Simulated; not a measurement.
Calculated with an electronic-structure code: GaF3, settings compared

The input file (plane waves):

```yaml
crystal:
  lattice:
    - [5.004831, 0.0, 0.0]
    - [-2.502416, 4.334312, 0.0]
    - [-2.502416, 1.444771, 4.323807]
  atoms:
    - { symbol: Ga, position: [0.0, 0.0, 0.0] }
    - { symbol: Ga, position: [0.5, 0.5, 0.5] }
    - { symbol: F, position: [0.1424, 0.6425, 0.2499] }
    - { symbol: F, position: [0.3575, 0.25, 0.2499] }
    - { symbol: F, position: [0.75, 0.8576, 0.2499] }
    - { symbol: F, position: [0.8576, 0.3575, 0.7501] }
    - { symbol: F, position: [0.6425, 0.75, 0.7501] }
    - { symbol: F, position: [0.25, 0.1424, 0.7501] }
  symmetry: { tolerance: 0.0003 }
kpoints:
  mp_grid: { grid: [5, 5, 5], shift: [0, 0, 0] }
magnetization:
  spin_polarized: false
scf:
  occupations: { method: tetrahedron }
hamiltonian:
  pseudopotentials: { kind: paw }
  xc: pbe
basis:
  ecutwfc: 420
output:
  forces: true
  stress: true
  eigenvalues: true
  write_density: true
  write_potential: true
  elf: true
  volumetric_format: npy
```

The command:

```bash
dft run input.yaml --threads 1 --pin off --max-ram 2560MiB --backend cpu --events-out ev --progress --plain --runs-dir out
```

Origin of the cell: a database entry, scaled a little.

Output of this run (shortened):

```
SCF iter   1: F=—  HF=-12420.156845 eV  Δρ=7.99e-4  dr2=2.57e-4
SCF iter   2: F=—  HF=-12420.159079 eV  Δρ=4.20e-4  dr2=1.03e-4  defer=51
SCF iter   3: F=—  HF=-12420.159347 eV  Δρ=2.07e-4  dr2=4.09e-5  defer=51
SCF iter   4: F=—  HF=-12420.159458 eV  Δρ=8.80e-5  dr2=3.93e-6  defer=51
SCF iter   5: F=—  HF=-12420.159461 eV  Δρ=3.26e-5  dr2=4.29e-7  defer=51
SCF iter   6: F=—  HF=-12420.159461 eV  Δρ=1.31e-5  dr2=1.07e-7
SCF iter   7: F=-12420.159461 eV  HF=-12420.159461 eV  Δρ=1.46e-6  dr2=1.91e-9
SCF 1 converged in 7 iterations: F = -12420.159461 eV  dr2 = 1.91e-9
SCF converged after 7 iterations
Stability not checked: this state was not tested for a lower state beside it, because cold or Methfessel-Paxton smearing, or corrected tetrahedra, fill the levels in a way that the test cannot read (fill_not_monotonic; […]
Free energy (F): -12420.159461 eV
Harris-Foulkes:  -12420.159461 eV  (|F-HF|=3.40e-9)
Internal energy: -12420.159461 eV  (E = F + TS)
E sigma→0 (E₀):  -12420.159461 eV
Fermi energy:    1.657329 eV
--- Per-component energies (eV) ---
  E_band       = -413.708330
  E_kinetic    = 1473.155712
  E_local      = -7999.169456  (includes V_loc(G=0)·N_el)
  E_nonlocal   = 1316.831826
  E_hartree    = 3393.631500
  E_xc         = -609.387931
  E_vxc        = -721.141994  (∫ρ·V_xc dr)
  E_paw        = -5212.041501  (= ΣΔE_a)
  E_vpaw       = -1270.660959  (= ΣTr[D̂ρ^β])
  E_aug_tail   = 0.012391  (compensation charges beyond the density's cutoff)
  E_ewald      = -4783.192002
  E_smearing   = -0.000000  (= −TS)
  Σ components = -12420.159461   (vs F -12420.159461, Δ=0.00e0)
--- Forces (eV/Å), atoms counted from 1 ---
  atom   1  Ga     0.000000    -0.000000     0.000000
  atom   2  Ga    -0.000000     0.000000     0.000000
  atom   3  F     -0.147828    -0.256046     0.000000
  atom   4  F      0.295657     0.000000     0.000000
  atom   5  F     -0.147829     0.256046    -0.000000
  atom   6  F      0.147828     0.256046    -0.000000
  atom   7  F     -0.295657    -0.000000    -0.000000
  atom   8  F      0.147829    -0.256046     0.000000
  max |Σ_I F_I| component: 8.33e-17 eV/Å
--- Stress (GPa, compression-positive) ---
        8.025253      -0.000000      -0.000000
       -0.000000       8.025253       0.000000
       -0.000000       0.000000       8.390165
  P = ⅓ Tr σ = 8.1469 GPa (81.469 kbar)
```

The same input was run again with these changes:

1. `scf.mixing.preconditioner` default → resta
2. `basis.ecutrho_ratio` default → 4; `kpoints.mp_grid.grid` [5, 5, 5] → [6, 6, 6]
3. `scf.eigensolver.kind` default → davidson
4. `accuracy` default → low; `scf.occupations.method` tetrahedron → gaussian; `scf.occupations.width` default → 0.3

```tsv
run	end	SCF iterations	P (GPa)	max force component (eV/Å)	gap on mesh (eV)	moment (μB)	ΔE(σ→0) (meV/atom)
base	converged	7	8.15	0.296	5.33	–	0
1	converged	7	8.15	0.296	5.33	–	0.00
2	converged	7	8.15	0.296	5.33	–	0.04
3	converged	6	8.15	0.296	5.33	–	0.00
4	converged	7	8.15	0.296	5.33	–	0.00
```

Energies are compared only where functional, datasets, charge and starting cell are the same.

Caveats of the base run: forces and stress under tetrahedra may miss the slope of the energy.

Run 4: wide smearing.

Time of the base run: 7.3 s on 1 thread of AMD EPYC 7R43 64-Core Processor (Zen 3), with other jobs on the host, peak memory 0.42 GiB, from the program's own first density.
